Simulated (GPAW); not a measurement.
Wanted: an ASE script for a GPAW 26.7.0 run.

```
Task                : relaxation of cell and atoms
Functional          : rSCAN
Potentials or basis : GPAW PAW data sets (gpaw-data 1.2.1)
Cutoff              : 800 eV
Basis               : pw
k mesh              : 7 × 7 × 4
Occupations         : fermi-dirac, width 0.05 eV
Spin                : no spin polarisation
Maxiter             : 150
Optimizer           : FIRE
Fmax                : 0.02 eV/Å
Max steps           : 60
Convergence         : density=1e-06 energy=1e-06 eigenstates=1e-10
```

Crystal: AlN.

```
Al N
1.0
     3.11300    0.00000    0.00000
    -1.55650    2.69594    0.00000
     0.00000    0.00000    4.98100
Al N
2 2
Direct
  0.66667 0.33333 0.50000
  0.33333 0.66667 0.00000
  0.66667 0.33333 0.88000
  0.33333 0.66667 0.38000
```

These files were run (other wordings do the same):

run.py

```python
from ase import Atoms
from ase.filters import FrechetCellFilter
from ase.io import write
from ase.optimize import FIRE
from gpaw import GPAW, PW

atoms = Atoms(['Al', 'Al', 'N', 'N'],
              cell=[[3.113, 0.0, 0.0],
                    [-1.5565, 2.695937082, 0.0],
                    [0.0, 0.0, 4.981]],
              scaled_positions=[[0.6666666667, 0.3333333333, 0.5],
                                [0.3333333333, 0.6666666667, 0.0],
                                [0.6666666667, 0.3333333333, 0.88],
                                [0.3333333333, 0.6666666667, 0.38]],
              pbc=True)

calc = GPAW(mode=PW(800),
            xc='MGGA_X_RSCAN+MGGA_C_RSCAN',
            kpts={'size': (7, 7, 4), 'gamma': True},
            occupations={'name': 'fermi-dirac', 'width': 0.05},
            nbands=18,
            convergence={'density': 1e-06, 'energy': 1e-06, 'eigenstates': 1e-10},
            maxiter=150,
            txt='gpaw.txt')
atoms.calc = calc
opt = FIRE(FrechetCellFilter(atoms), trajectory='relax.traj', logfile='-')
done = opt.run(fmax=0.02, steps=60)
calc.write('gs.gpw')
write('result.traj', atoms)
print('Converged:', done)
print('Cell:', atoms.cell.cellpar().round(4))
print('Volume:', round(atoms.get_volume(), 4))
print(atoms.get_scaled_positions().round(5))
```

Potentials or basis: GPAW PAW data sets (gpaw-data 1.2.1), pw.

Run with:

```bash
$ OMP_NUM_THREADS=1 python run.py
```

It gave:

```yaml
Relaxed_volume: 10.39 Å³/atom
Relaxed_cell: a = 3.106 Å, b = 3.106 Å, c = 4.975 Å, α = 90.00°, β = 90.00°, γ = 120.00°
Space_group_after_relaxing_to_0.05_Å: P6_3mc (No. 186)
Energy_gained_by_relaxing: 0.4 meV/atom
Ionic_steps: 11
Pressure_after_relaxing: -0.2 GPa
Largest_force_after_relaxing: 0.017 eV/Å
Band_gap_on_the_k_mesh: 4.96 eV, direct
```

Caveat: the real-space grid changes only in steps as the cell moves; the PAW data sets were made with another functional, which shifts forces and pressure a little.

Wall time 9 min on 1 thread of Intel(R) Xeon(R) 6975P-C (Granite Rapids), on a shared host, peak memory 0.66 GiB.
